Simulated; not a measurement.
# KMgF3: the effect of functional

KMgF3:

```xyz
5
Lattice="3.9859 0.0000 0.0000 0.0000 3.9859 0.0000 0.0000 0.0000 3.9859" Properties=species:S:1:pos:R:3 pbc="T T T"
K     1.9929    1.9929    1.9929
Mg    0.0000    0.0000    0.0000
F     0.0000    0.0000    1.9929
F     0.0000    1.9929    0.0000
F     1.9929    0.0000    0.0000
```

Alike in all runs:

```yaml
Program: an electronic-structure code
Task: band structure
Potentials_or_basis: all-electron LAPW, scalar-relativistic
Basis_error_allowed: 0.002 eV/atom
k_mesh: 7 × 7 × 7
Occupations: fermi-dirac, width 0.05 eV
Spin: no spin polarisation
```

```tsv
functional	cutoff	gap on the mesh (eV)	pressure (GPa)
PBEsol	333 eV (chosen from the basis error)	?	?
LDA	333 eV (chosen from the basis error)	7.00	-4.4
r2SCAN	334 eV (chosen from the basis error)	8.30	-0.4
```

**Question.** What does the run with functional PBEsol give?

**Answer.** gap on the mesh 7.17 eV; pressure 0.3 GPa.

A k mesh can miss the band edges.

Runs at the PBE level aren't shown here.

Wall-clock times with 5 atoms in the input: LDA band structure, 8.1 s; PBEsol band structure, 13 s; r2SCAN band structure, 16 s. They ran on 4 threads of Intel Xeon Platinum 8259CL (Skylake/Cascade Lake). The times give a sense of scale, and aren't a controlled comparison. The hosts were shared, and the program was a development build.
